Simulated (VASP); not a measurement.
Set up this calculation in VASP 6.6.1, as the native input.

```yaml
Task: single point
Functional: r2SCAN
Potentials_or_basis: VASP PAW PBE potentials, release 64 (Hf_pv, Se, S)
Cutoff: 520 eV
k_mesh: 9 × 9 × 6
Occupations: gaussian, width 0.05 eV
Spin: no spin polarisation
Dipole_correction: no
Further_INCAR_settings: ALGO = Normal; EDIFF = 1e-07; NBANDS = 18
```

HfSeS:

```
Hf Se S
1.0
     3.90812    0.00000    0.00000
    -1.95406    3.38453    0.00000
     0.00000    0.00000    5.63799
Hf Se S
1 1 1
Direct
  0.66667 0.33333 0.98812
  0.00000 0.00000 0.24248
  0.33333 0.66667 0.76939
```

The cell comes from a database or a generator and needn't be the stable form of this composition.

The input as run:

POSCAR

```
HfSeS
1.0
    3.9081229795      0.0000000000      0.0000000000
   -1.9540614897      3.3845337814      0.0000000000
    0.0000000000      0.0000000000      5.6379881510
Hf Se S
1 1 1
Direct
    0.6666666667      0.3333333333      0.9881210900
    0.0000000000      0.0000000000      0.2424842600
    0.3333333333      0.6666666667      0.7693946500
```

INCAR.step1

```
SYSTEM = HfSeS
PREC = Accurate ; ENCUT = 520
ISMEAR = 0 ; SIGMA = 0.05
LREAL = .False. ; LASPH = .True.
NELM = 100 ; NBANDS = 18
GGA = PE ; ALGO = Normal
EDIFF = 1E-4 ; LWAVE = .True.
LCHARG = .False.
```

INCAR.step2

```
SYSTEM = HfSeS
PREC = Accurate ; ENCUT = 520
EDIFF = 1E-7 ; ISMEAR = 0
SIGMA = 0.05 ; LREAL = .False.
LASPH = .True. ; NELM = 100
ALGO = Normal ; ISIF = 2
LWAVE = .False. ; LCHARG = .False.
METAGGA = R2SCAN ; LMIXTAU = .True.
NBANDS = 18 ; ISTART = 1
```

KPOINTS

```
Automatic mesh
0
Gamma
  9 9 6
  0 0 0
```

Potentials or basis: VASP PAW PBE potentials, release 64 (Hf_pv, Se, S).

The run is started by

```sh
$ cat potpaw_PBE.64/Hf_pv/POTCAR potpaw_PBE.64/Se/POTCAR potpaw_PBE.64/S/POTCAR > POTCAR
$ cp INCAR.step1 INCAR
$ mpirun -np 1 vasp_std > vasp.out
$ cp INCAR.step2 INCAR
$ mpirun -np 1 vasp_std > vasp.out
```

Results of the run:

| Quantity | Value |
| --- | --- |
| Pressure | -1.9 GPa |
| Largest force | 0.608 eV/Å |
| Band gap on the k mesh | 1.24 eV, indirect (least direct gap 1.48 eV) |

Caveat: the PAW data sets were made with another functional, which shifts forces and pressure a little; spin-orbit coupling is left out, which moves the levels of the heavy elements; an odd mesh through Γ misses points on the zone boundary, where band edges often lie.

Run time: 3.9 min on 1 thread of Intel(R) Xeon(R) Platinum 8488C (Sapphire Rapids), on a shared host, peak memory 0.26 GiB.
